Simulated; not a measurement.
Crystal: ZrO2.

```xyz
3
Lattice="0.0000 2.5451 2.5451 2.5451 0.0000 2.5451 2.5451 2.5451 0.0000" Properties=species:S:1:pos:R:3 pbc="T T T"
Zr    0.0000    0.0000    0.0000
O     3.8176    3.8176    3.8176
O     1.2725    1.2725    1.2725
```

Measurements of this composition are mostly on another form, of space group No. 14.

A run of the program on this cell left the log below. Logs are shortened: lines on timing, memory, paths and dates and some standing lists are left out, and cuts for length are marked.

```text
Warning: RAYON_NUM_THREADS=2 ignored (pool sized by the plan → 2); use --threads N
hamiltonian.pseudopotentials.datasets: crystal makes datasets for this crystal and solves the spheres of its atoms anew in each pass: cutoff 430.0 eV, the density's 1720.0 eV; for an error of 0.50 meV an atom under PBE, 1.5 meV for the cell; an energy difference from a run of another recipe may be off by several times the error for the cell, under r2SCAN by more, where some 0.1 meV an atom stays at smaller errors; in a run that uses the all-electron wave functions in the spheres, carries its plane waves along with the cell (elastic.basis: deformed) or is on a recipe of such a run or, without exact exchange, of a hybrid, they include no finite-basis correction of the energy (for plane waves above the cutoff): energies differ from those of runs with it by up to 1.1 meV an atom at a dataset_error of 0.2 meV (4 under r2SCAN), and by more at a larger error or with an open f shell (one dataset_recipe, of a run without it, keeps both alike, but for a hybrid, which always has it); O in spheres of 1.027 Å, 6 of its electrons in bands; Zr in spheres of 1.169 Å, 12 of its electrons in bands
Engine: dft, x86_64-unknown-linux-gnu
Pseudopotentials: kind: all_electron
Pseudopotential: Zr, paw, valence charge 12, recommended cutoff 430 eV (normal), crystal/all_electron/pbe/scalar/gaussian/Zr, Koelling and Harmon's equation, gaussian nucleus
Pseudopotential: O, paw, valence charge 6, recommended cutoff 430 eV (normal), crystal/all_electron/pbe/scalar/gaussian/O, Koelling and Harmon's equation, gaussian nucleus
Functional definition: PBE
  parameter kappa = 0.804
  parameter beta = 0.06672455060314922
  exchange = pbe_x(kappa = kappa, mu = beta*pi^2/3)
  correlation = pbe_c(beta = beta)
davidson cushion auto → on  (no smearing: the cushion is to keep the highest requested band from converging to the state above it; pin scf.eigensolver.cushion to override)
Crystal: 3 atoms, lattice volume = 32.971 Å³
Basis set: ecut = 430 eV, 645 PW (Γ), exchange–correlation on 50×50×50 points (8 copies of the dense FFT grid, shifted against one another)
Bands: 16, of which v1, the nominal top of the filled ones, is band 12 counted from 1 (11 counted from 0)
Symmetry: 48 space group operations
k-points: 75 of 729 (irreducible under 8 space group operations, time reversal used)
Non-local potential: Zr, projectors of the file, l = 0: 2, l = 1: 2, l = 2: 1
Non-local potential: O, projectors of the file, l = 0: 1, l = 1: 2
PAW form: soft (Blöchl's): semilocal exchange-correlation on the pseudo side does not see the compensation charge
PAW one-centre angular grid: Zr, 590 points (default); XC on its mesh's 1837 points in the sphere
PAW one-centre angular grid: O, 110 points (default); XC on its mesh's 1953 points in the sphere
Initial density: superposition of atomic densities (neutral atoms: chi_scale 0, normalization atom)
Initial wavefunctions: pseudopotential atomic-orbital guess
Functional: x = pbe(κ = 0.804, μ = 0.2195149727645171), c = pbe(β = 0.06672455060314922)
iter 1 solved again at ethr=6.59e-2 eV; its pass at ethr=1.00e-1 eV (dr2=1.58e1 eV) is discarded
[... 32 lines left out ...]
  E_nonlocal   = -72.044704
  E_hartree    = 399.331879
  E_xc         = -249.524712
  E_vxc        = -324.297822  (∫ρ·V_xc dr)
  E_paw        = -102378.753482  (= ΣΔE_a)
  E_vpaw       = -2542.724683  (= ΣTr[D̂ρ^β])
  E_ewald      = -1838.446312
  E_smearing   = -0.000000  (= −TS)
  E_closure    = 2312.116448  (closes the sum)
  Σ components = -102028.982210   (vs F -102028.982210, Δ=0.00e0)
  The terms above E_closure are by the made datasets' own strengths, without shells solved beside the bands.
--- Band table (eV; the first three rows and the last of 75) ---
  k-point 0: bands = ["-34.6397", "-12.4614", "-12.4614", "-12.4614", "-4.7577", "-2.1978", "8.2089", "8.2089", "8.2089", "12.9056", "12.9056", "12.9056", "16.7949", "16.7949", "20.0178", "22.8022"]
  k-point 1: bands = ["-34.6343", "-12.5509", "-12.4697", "-12.4697", "-4.5835", "-2.3237", "8.3288", "8.3288", "8.5438", "12.6082", "12.6788", "12.6788", "17.0286", "17.0286", "20.4115", "22.3674"]
  k-point 2: bands = ["-34.6205", "-12.7645", "-12.4905", "-12.4905", "-4.1771", "-2.5800", "8.6373", "8.6373", "9.3749", "11.9706", "12.2390", "12.2390", "17.4231", "17.4231", "20.4471", "22.2375"]
  k-point 74: bands = ["-34.5786", "-12.9799", "-12.8703", "-12.6288", "-3.0658", "-2.9746", "8.5855", "8.9959", "10.7852", "11.2007", "12.1684", "13.0904", "17.8074", "18.0061", "19.7104", "19.9116"]
--- Dielectric response (ions clamped): 1 representative field direction + reference, on 75 of 729 k-points (Σ response iterations 8) ---
  k mesh reduced under 8 symmetry operations, with k and −k counted as one. Each operation leaves every solved perturbation unchanged. A smaller set is not considered because the run solves the response to a homogeneous field
  ε∞ (high-frequency dielectric tensor):
        5.795025     0.000000     0.000000
       -0.000000     5.795025     0.000000
        0.000000    -0.000000     5.795025
  Born effective charges Z* (e; rows j = field, columns β = displacement):
    site 0:
         5.75100    0.00000    0.00000
        -0.00000    5.75100    0.00000
         0.00000   -0.00000    5.75100
    site 1:
        -2.87550   -0.00000   -0.00000
         0.00000   -2.87550   -0.00000
         0.00000    0.00000   -2.87550
    site 2:
        -2.87550   -0.00000   -0.00000
         0.00000   -2.87550   -0.00000
         0.00000    0.00000   -2.87550
  Z* charge neutrality: 5.389e-5 e pre-enforcement
  k-mesh period / interband length: 32.4 Å / 1.35 Å = 24.06 at k = (0.0000, 0.0000, 0.0000), direct gap 3.889 eV — 14 or more, which is no proof of convergence
```

Question: What input gives this log?

Answer: Dielectric tensor with PBE, no spin polarisation. The files as run (others can give the same):

input.yaml
```yaml
crystal:
  lattice:
    - [0.0, 2.5450727058, 2.5450727058]
    - [2.5450727058, 0.0, 2.5450727058]
    - [2.5450727058, 2.5450727058, 0.0]
  atoms:
    - { symbol: Zr, position: [0.0, 0.0, 0.0] }
    - { symbol: O, position: [0.75, 0.75, 0.75] }
    - { symbol: O, position: [0.25, 0.25, 0.25] }
kpoints:
  mp_grid: { grid: [9, 9, 9] }
scf:
  occupations: { method: fixed }
hamiltonian:
  xc: pbe
  pseudopotentials: { kind: all_electron, datasets: crystal }
output: {}
dielectric: {}
```

Potentials or basis: all-electron PAW datasets made for the crystal.
Launch:
```sh
$ dft run input.yaml --threads 2 --pin off --max-ram 6144MiB --backend cpu --events-out ev --progress --plain --runs-dir out
```

Caveat: an odd mesh through Γ misses points on the zone boundary, where band edges often lie.

Timing: the run behind this (3 atoms in its input) took 64 s (wall time) on 2 threads of AMD EPYC 7R43 (Zen 3), with a peak memory of 1 GiB. The host was shared with other jobs. The program was a development build.
